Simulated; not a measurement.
# GaAs with Sb replacing As: field gradients at two levels of theory

Cell: a supercell of GaAs (zinc blende type, F-43m) built from a COD entry, with the ions relaxed around the defect (PBE).

Space group F-43m (No. 216); a = 16.9611 Å.

```
site  Wyckoff  site symmetry       x       y       z
 Ga1      16e            .3m  0.4126  0.0874  0.4126
 Ga3      24g           2.mm  0.7500  0.0832  0.7500
 Ga5      48h            ..m  0.7502  0.9168  0.5832
Ga14       4d           -43m  0.7500  0.7500  0.7500
Ga18      16e            .3m  0.0835  0.5835  0.9165
  Sb       4a           -43m  0.5000  0.0000  0.5000
As29      48h            ..m  0.6676  0.9998  0.6676
As32      16e            .3m  0.8334  0.8334  0.6666
As36      16e            .3m  0.1668  0.6668  0.8332
As42      24f           2.mm  0.0000  0.6665  0.0000
```

One atom of each set is listed; the run and its k-mesh use a cell of 54 atoms with edges of 11.99, 11.99, 11.99 Å.

First run. All values are calculated (DFT, PBE, plane waves and PAW, scalar-relativistic, 420 eV cutoff, Γ-centred 2×2×2 k-points, Fermi–Dirac smearing 0.01 eV), not measured.

```csv
site,V_zz (10²¹ V/m²),η
Ga1,-0.31,0.00
Ga3,0.68,0.28
Ga5,-0.16,0.83
Ga18,-0.18,0.00
Sb,0.00,–
As29,-1.59,0.10
As32,0.064,0.00
As36,0.23,0.00
As42,-0.025,0.95
```

Second run. The same atoms and settings, except that the functional is r2SCAN and the cutoff is 500 eV.

Q: What does the second run give?

A: 

| site | V_zz | η | change of V_zz |
| --- | --- | --- | --- |
| Ga1 | -0.39 | 0.00 | -0.08 |
| Ga3 | 0.69 | 0.23 | +0.01 |
| Ga5 | -0.16 | 0.78 | 0.00 |
| Ga18 | -0.19 | 0.00 | -0.01 |
| Sb | 0.00 | – | 0.00 |
| As29 | -1.60 | 0.12 | -0.01 |
| As32 | 0.070 | 0.00 | +0.01 |
| As36 | 0.24 | 0.00 | +0.01 |
| As42 | -0.024 | 0.78 | 0.00 |

The largest change of V_zz is on Ga1, from -0.31 to -0.39. In per cent, |V_zz| changes by +2 on Ga, +1 on As (all sites that start above 0.5). Other sites without a gradient aren't listed.

The defect repeats with the cell of 54 atoms, so it feels its images: sites between two images don't show the values beside a lone defect, and zeros or small values of η there can come from the images' arrangement. The relaxation keeps the site symmetry -43m of the start, so the impurity can't leave its site; a start off the site could end lower. Without spin–orbit coupling (the program notes it for Sb) the gradients can shift by some per cent, and by up to a factor of two, as the program warns.
For the first run: With a gap of 0.5 eV on this mesh, small gradients can still move by 0.1 × 10²¹ V/m² or more as the k-mesh gets denser.
For the second run: With a gap of 1.0 eV on this mesh, small gradients can still move by 0.1 × 10²¹ V/m² or more as the k-mesh gets denser.

Cost: of two timed runs behind this (inputs of 54 atoms), the shorter took 57 s of wall time and the longer 78 s, on 4 threads of Intel Xeon 6975P-C (Granite Rapids). Launch command: `dft run input.yaml --threads 4 --pin off --max-ram 8192MiB --backend cpu --events-out ev --progress --plain --runs-dir out`. The hosts were shared, and the program was a development build.
